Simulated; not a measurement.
A 2-atom cell of MgSe (F-43m) from a materials database was relaxed with 5 functionals in a plane-wave code, cell and atoms free, the symmetry of the start kept (meshes: PBE 6×6×6, r2SCAN 6×6×6, PBEsol 6×6×6, LDA 6×6×6, HSE06 4×4×4). No spin polarisation and no zero-point or thermal motion.

The PBEsol result:
```cif
data_structure
_symmetry_space_group_name_H-M 'P 1'
_symmetry_Int_Tables_number 1
_cell_length_a 4.1982
_cell_length_b 4.1982
_cell_length_c 4.1982
_cell_angle_alpha 60.000
_cell_angle_beta 60.000
_cell_angle_gamma 60.000
_cell_volume 52.32
loop_
_atom_site_label
_atom_site_type_symbol
_atom_site_fract_x
_atom_site_fract_y
_atom_site_fract_z
_atom_site_occupancy
Mg1 Mg 0.00000 0.00000 0.00000 1
Se1 Se 0.25000 0.25000 0.25000 1
```

Space group F-43m (No. 216), cubic; a = 5.937 Å in the conventional setting, 26.16 Å³ an atom. Around Mg lie 4 Se at 2.57 Å; around Se lie 4 Mg at 2.57 Å.

(1) How does the cell change with LDA?

(2) What lattice does PBE give?

(3) Held at the r2SCAN cell, what mean stress do LDA and PBE find, and does its sign point to their own minimum?

Results:

(1) a = 5.871 Å; the volume differs by -3.3 % from PBEsol's. Mg has 4 Se at 2.54 Å; Se has 4 Mg at 2.54 Å.

(2) a = 5.995 Å; the volume differs by +3.0 % from PBEsol's. Mg is surrounded by 4 Se at 2.60 Å; Se is surrounded by 4 Mg at 2.60 Å.

(3) Yes. LDA -1.80 GPa, and its relaxed volume is -3.8 % from r2SCAN's; PBE +1.14 GPa, and its relaxed volume is +2.4 % from r2SCAN's. Compression counts positive, so a positive stress asks for a larger cell.

Wall times with 2 atoms in the input: LDA single point, 2.8 s; PBE band structure, 4 s; LDA relaxation, 4 s; PBE relaxation, 4.3 s; PBEsol relaxation, 4.8 s; r2SCAN relaxation, 9.3 s; HSE06 relaxation, 34 s. They ran on 2 threads of Arm Neoverse N1. The times give a sense of scale, and aren't a controlled comparison. The hosts were shared, so the times are rough. The program was a development build.
